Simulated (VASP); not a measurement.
Set up this calculation in VASP 6.6.1, as the native input.

* Task: band structure
* Functional: LAK
* Potentials or basis: VASP PAW PBE potentials, release 64 (Sn_d, S)
* Cutoff: 520 eV
* k mesh: 8 × 8 × 5
* Occupations: fermi-dirac, width 0.05 eV
* Spin: no spin polarisation
* Further INCAR settings: ALGO = Normal; EDIFF = 1e-06

The structure of SnS2 (Berndtite-2T) lies in POSCAR:

```
SnS2
1.0
    3.6390000000      0.0000000000      0.0000000000
   -1.8195000000      3.1514664444      0.0000000000
    0.0000000000      0.0000000000      5.8680000000
Sn S
1 2
Direct
    0.0000000000      0.0000000000      0.0000000000
    0.6666666667      0.3333333333      0.7500000000
    0.3333333333      0.6666666667      0.2500000000
```

One way to write it, as run:

INCAR

```
SYSTEM = SnS2
PREC = Accurate ; ENCUT = 520
EDIFF = 1E-6 ; ISMEAR = -1
SIGMA = 0.05 ; LREAL = .FALSE.
LASPH = .TRUE. ; NELM = 100
ALGO = Normal ; ISIF = 2
LWAVE = .FALSE. ; LCHARG = .FALSE.
METAGGA = LAK ; LMIXTAU = .TRUE.
```

KPOINTS

```
regular mesh
0
G
  8 8 5
  0 0 0
```

KPOINTS_OPT

```
path GMKGALHA,LM,KH
10
line-mode
reciprocal
 0.0000000000  0.0000000000  0.0000000000  G
 0.5000000000  0.0000000000  0.0000000000  M

 0.5000000000  0.0000000000  0.0000000000  M
 0.3333333333  0.3333333333  0.0000000000  K

 0.3333333333  0.3333333333  0.0000000000  K
 0.0000000000  0.0000000000  0.0000000000  G

 0.0000000000  0.0000000000  0.0000000000  G
 0.0000000000  0.0000000000  0.5000000000  A

 0.0000000000  0.0000000000  0.5000000000  A
 0.5000000000  0.0000000000  0.5000000000  L

 0.5000000000  0.0000000000  0.5000000000  L
 0.3333333333  0.3333333333  0.5000000000  H

 0.3333333333  0.3333333333  0.5000000000  H
 0.0000000000  0.0000000000  0.5000000000  A

 0.5000000000  0.0000000000  0.5000000000  L
 0.5000000000  0.0000000000  0.0000000000  M

 0.3333333333  0.3333333333  0.0000000000  K
 0.3333333333  0.3333333333  0.5000000000  H
```

Potentials or basis: VASP PAW PBE potentials, release 64 (Sn_d, S).

The run is started by

```sh
$ cat potpaw_PBE.64/Sn_d/POTCAR potpaw_PBE.64/S/POTCAR > POTCAR
$ mpirun -np 1 vasp_std > vasp.out
```

Results of the run:

```
Pressure                : 3.5 GPa
Largest force           : 0.032 eV/Å
Band gap on the k mesh  : 2.16 eV, indirect (least direct gap 2.65 eV)
Band gap along the path : 2.13 eV, indirect (least direct gap 2.65 eV)
```

Caveat: the PAW data sets were made with another functional, which shifts forces and pressure a little; spin-orbit coupling is left out, which moves the levels of the heavy elements.

It took 3.5 min on 1 thread of Intel(R) Xeon(R) 6975P-C (Granite Rapids) (shared host), peak memory 0.23 GiB.
